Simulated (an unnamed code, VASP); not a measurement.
# CuO: VASP beside the unnamed code

```xyz
4
Lattice="2.9487 0.0000 0.0000 -0.0082 2.9487 0.0000 0.0000 0.0000 5.1513" Properties=species:S:1:pos:R:3 pbc="T T T"
Cu   -0.0041    1.4743    0.0000
Cu    1.4744    0.0000    2.5756
O     1.4703    1.4743    1.2878
O     1.4703    1.4743    3.8634
```

Alike in both runs: task single point; functional PBE; k mesh 12 × 12 × 7; occupations gaussian, width 0.1 eV; no spin polarisation.

```csv
,VASP,unnamed code
version,VASP 6.6.1,unnamed code
potentials or method,"VASP PAW PBE potentials, release 64 (Cu, O)","scalar-relativistic, plane waves, PAW"
plane-wave cutoff (eV),520,420
valence electrons in the cell,34,50
```

|  | VASP | unnamed code | unnamed code less VASP |
| --- | --- | --- | --- |
| gap on the k mesh at the Fermi level (eV) | none | none | - |
| pressure (GPa) | 0.7 | 0.0 | -0.67 |
| largest component of the traceless stress (GPa) | 0.25 | 0.02 | -0.225 |

A gap of «none» marks a metal or a gap that the smearing closes. The two sets of potentials don't hold the same shells in valence.

Caveats: the run has no spin polarisation; semilocal functionals often make such compounds metallic where correlation or magnetic order opens a gap, which also shifts bond lengths.

Time and hardware:

|  | VASP | unnamed code |
| --- | --- | --- |
| wall time | not given | 11 s |
| run on | 1 core | 2 threads |
| processor | AMD EPYC 7R43 (Zen 3) | Arm Neoverse V1 |
| launch command | `mpirun -np 1 vasp_std > vasp.out` | `dft run input.yaml --threads 2 --pin off --max-ram 5120MiB --backend cpu --events-out ev --progress --plain --runs-dir out` |

Each time is that of a single run on a host shared with other jobs, which can slow it. A time includes anything else that the run computed. The unnamed code was a development build. These times show the scale of the cost.
